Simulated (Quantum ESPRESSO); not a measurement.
MnSe:

```
Mn Se
1.0
     0.00000    2.72400    2.72400
     2.72400    0.00000    2.72400
     2.72400    2.72400    0.00000
Mn Se
1 1
Direct
  0.00000 0.00000 0.00000
  0.50000 0.50000 0.50000
```

Program: Quantum ESPRESSO 7.5. Alike in all runs: level PBEsol+U; potentials or basis GBRV 1.5 PBEsol; cell as given; k mesh 3 × 3 × 3; cutoff (eV) 612; smearing gaussian 0.05 eV; the mesh is coarse, so values aren't converged.

**Question.** Order these runs on this cell by their pressure, lowest first.
A. spin collinear, ferromagnetic start; U Mn d U = 2 eV; magnetic state asked for free; dos occupations tetrahedra_opt
B. spin collinear, ferromagnetic start; U Mn d U = 5 eV; magnetic state asked for free
C. spin off; U Mn d U = 4 eV; magnetic state asked for nm

**Answer.** C (-15.9 GPa), A (1.4 GPa), B (5.1 GPa).

Caveats: all runs use coarse meshes; a cell with one magnetic atom can't hold antiferromagnetic order, which such compounds often take (some runs); U without spin polarisation on a metal has little footing (some runs).

Not every run made on this cell is shown here.

Timing: 3 timed runs behind this (inputs of 2 atoms) needed 12 to 19 s of wall time each, on one thread of AMD EPYC 9R14 (Zen 4). The hosts were shared with other jobs.
